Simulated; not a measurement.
## Straining TiPbO3

Level of theory: DFT PBE, scalar-relativistic, plane waves, PAW. Settings: 420 eV cutoff, 8×8×8 k-mesh, Gaussian smearing of 0.02 eV, no spin polarisation.

The relaxed crystal:

```yaml
crystal:
  lattice:
    - [3.96652, 0.00000, 0.00000]
    - [0.00000, 3.96652, 0.00000]
    - [0.00000, 0.00000, 3.96652]
  atoms:
    - { symbol: Ti, position: [0.50000, 0.50000, 0.50000] }
    - { symbol: Pb, position: [0.00000, 0.00000, 0.00000] }
    - { symbol: O, position: [0.50000, 0.00000, 0.50000] }
    - { symbol: O, position: [0.50000, 0.50000, 0.00000] }
    - { symbol: O, position: [0.00000, 0.50000, 0.50000] }
```

Deformation: biaxial strain in the a-b plane, with the length and tilt of c and the atoms relaxed, all within the symmetry that the strain leaves. Energies are extrapolated to zero smearing. Gaps are Kohn–Sham gaps over the whole zone.

Spin-orbit coupling is left out, which matters for the bands and energies of heavy elements.

| strain (%) | ΔE (meV/atom) | a (Å) | b (Å) | c (Å) | gap (eV) |
| --- | --- | --- | --- | --- | --- |
| -4.5 | 55.7 | 3.788 | 3.788 | 4.143 | 1.35 |
| -3.0 | 23.4 | 3.848 | 3.848 | 4.078 | 1.47 |
| -1.5 | 5.5 | 3.907 | 3.907 | 4.020 | 1.57 |
| +0.0 | 0.0 | 3.967 | 3.967 | 3.967 | 1.66 |
| +1.5 | 5.0 | 4.026 | 4.026 | 3.919 | 1.56 |
| +3.0 | 19.3 | 4.086 | 4.086 | 3.878 | 1.49 |
| +4.5 | 41.7 | 4.145 | 4.145 | 3.842 | 1.43 |

What stiffness (1/V) d²E/dε² at zero strain does a cubic fit over all points give?

A cubic fit gives (1/V) d²E/dε² = 618 GPa at zero strain (twice the biaxial modulus).

How does the free axis c answer a small strain?

Between the innermost points its strain is -0.84 times the applied one.

How fast does the gap move with strain on either side?

59 meV per percent on the compressed side and -63 meV per percent on the stretched side; it is indirect at -1.5 %, indirect at zero and indirect at +1.5 %.

Run times: 14 of the runs behind this (inputs of 5 atoms) needed 1.7 to 46 s of wall time each (median 11 s), on one thread of Arm Neoverse V2 or Intel Xeon 6975P-C (Granite Rapids). Of these: PBE single point, 1.7 s; PBE cell relaxation (6 runs), 40 to 46 s each. Launch command: `dft run input.yaml --threads 1 --pin off --max-ram 2560MiB --backend cpu --events-out ev --progress --plain --runs-dir out`. Each time covers all that its run computed. The hosts were shared, and the program was a development build.
